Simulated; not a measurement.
# InSb: stiffness from a series of strains

```yaml
crystal:
  lattice:
    - [5.35700, 0.00000, 0.00000]
    - [0.00000, 5.71200, 0.00000]
    - [0.00000, 0.00000, 3.06300]
  atoms:
    - { symbol: In, position: [0.00000, 0.00000, 0.00000] }
    - { symbol: In, position: [0.50000, 0.50000, 0.00000] }
    - { symbol: Sb, position: [0.50000, 0.00000, 0.83500] }
    - { symbol: Sb, position: [0.00000, 0.50000, 0.16500] }
```

Atoms are numbered in the order listed.

The cell comes from COD entry 1525500, which wasn't checked; take it as a given geometry.

No spin–orbit coupling, which matters for the heavy atoms here.

All numbers below come from DFT, LDA, all-electron LAPW, scalar-relativistic.

Numerical set-up: a Γ-centred 6×6×11 k mesh, Fermi–Dirac smearing of 0.08 eV, basis error target 1 meV/atom, no spin polarisation.

The strain is applied along the Cartesian axes of the cell as listed (γ is the engineering shear, twice εxy = εyz = εzx). Fractional coordinates are held (clamped ions).

σ is the change of stress from the unstrained cell, whose pressure is 11.57 GPa (positive in compression); in σ tension is positive, so slopes are stress–strain coefficients at that pressure. In a metal the k mesh adds noise.

Only quantities that a quadratic follows smoothly over the whole series are listed; rougher ones are left out.

```tsv
γ	σxy (GPa)	σyz (GPa)
-0.0300	-1.03	-0.47
-0.0200	-0.68	-0.31
-0.0100	-0.33	-0.15
0.0000	0.00	0.00
0.0200	0.61	0.24
0.0300	0.90	0.32
```

Task: Fit the series and read off the stiffness at zero strain.

Result: Least-squares fits y = p0 + p1 x + p2 x² to the rows give σxy (GPa): p1 = 32.2, p2 = -71; σyz (GPa): p1 = 13.4, p2 = -79.

Task: One run, at γ = 0.0100, is withheld. Predict its row.

Result: The fits give 0.31, 0.12; the run gave 0.31, 0.13.

Time and hardware: 7 timed runs behind this (inputs of 4 atoms) needed 2 to 4.7 min of wall time each (median 3.2 min), on one thread of various Arm Neoverse and Intel Xeon processors. Launch command: `dft run input.yaml --threads 1 --pin off --max-ram 6144MiB --backend cpu --events-out ev --progress --plain --runs-dir out`. The hosts were shared with other jobs. The program was a development build.
